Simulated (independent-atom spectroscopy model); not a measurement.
# InCuO₂: electron backscattering and penetration

Material: InCuO₂, density 6.421 g/cm³ (from a cell in the Crystallography Open Database). Monte Carlo simulation with 6000 electron tracks, free-atom Dirac elastic cross sections and the Joy-Luo stopping power; no straggling, secondaries or channelling.

Beam tilt 60° from the normal.

```
beam (keV)  backscatter coefficient  mean exit energy / beam energy  depth holding 99 % of tracks (nm)  median deposition depth (nm)  radius holding 90 % of exits (nm)
         2                     0.48                            0.72                                 36                           8.0                                 22
        20                     0.53                            0.78                               1300                           340                                800
        30                     0.52                            0.79                               2600                           680                               1600
```

Run: 1.3 s of CPU time on 1 thread of Intel(R) Xeon(R) Processor @ 2.60GHz (shared host), peak memory 0.87 GiB.
